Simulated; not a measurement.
The calculation used DFT PBE, scalar-relativistic, plane waves, PAW. Settings: cutoff 420 eV, Γ-centred meshes spaced at most about 0.3 Å⁻¹, and about 0.25 Å⁻¹ or finer for metals (2π included), Gaussian smearing. No spin polarisation.

Each guess is relaxed in cell and atoms at zero pressure, on a coarse mesh first where it starts far from rest and then on a converged one. The steps can't lower the symmetry of the start, but it can rise. Energies are static (0 K, no zero-point motion).

Two unrelaxed guesses for PtS2:

A.

```
CELL_PARAMETERS angstrom
3.91086 0.00000 0.00000
-1.95543 3.38691 0.00000
0.00000 0.00000 10.30803
ATOMIC_POSITIONS crystal
Pt 0.33333 0.66667 0.69604
Pt 0.66667 0.33333 0.19604
S 0.33333 0.66667 0.03281
S 0.66667 0.33333 0.53281
S 0.33333 0.66667 0.37834
S 0.66667 0.33333 0.87834
```

B.

```
CELL_PARAMETERS angstrom
4.44887 0.00000 0.00000
0.00000 8.09107 0.00000
0.00000 0.00000 4.19774
ATOMIC_POSITIONS crystal
Pt 0.50000 0.00000 0.50000
Pt 0.00000 0.50000 0.50000
S 0.35205 0.26915 0.50000
S 0.64795 0.73085 0.50000
S 0.85205 0.23085 0.50000
S 0.14795 0.76915 0.50000
```

Task: Which guess leads to the lower structure, and by how much?

Result: A ends lower, by 122 meV/atom. A: P6_3mc at 22.8 Å³/atom → P6_3/mmc (2H molybdenite type) at 19.7 Å³/atom; B: Pbam at 25.2 Å³/atom → Cmmm at 19.1 Å³/atom. Counting S atoms around Pt (those within 1.25 times the shortest such distance or 1.15 times the sum of covalent radii), the end of A has Pt 6 and the end of B has Pt 4. End of A. Conventional cell: a = 3.511 Å, c = 11.079 Å. Pt is surrounded by 6 S at 2.45 Å; around S lie 3 Pt at 2.45 Å and 1 S at 2.76 Å. End of B. Conventional cell: a = 5.203 Å, b = 8.171 Å, c = 2.692 Å. Around Pt lie 4 S at 2.42 Å and 2 Pt at 2.69 Å; S is surrounded by 2 Pt at 2.42 Å and 4 S at 2.60–2.69 Å.

Ends held by symmetry can be saddle points. Neither end is the lowest form computed: that has the cadmium iodide type, space group P-3m1 (No. 164), is reached from a cell as deposited in COD and lies 0.57 eV/atom below the better end. Even the lowest of the cells shown lies +0.20 eV/atom against the elements. No dispersion correction is applied, so the spacing and binding between layers, chains or molecules are poorly described (P6_3/mmc), and this can change margins and order among such cells. These runs have no spin–orbit coupling, which can matter for Pt. Some types were kept out of the candidates beforehand, so the set may lack a known form.
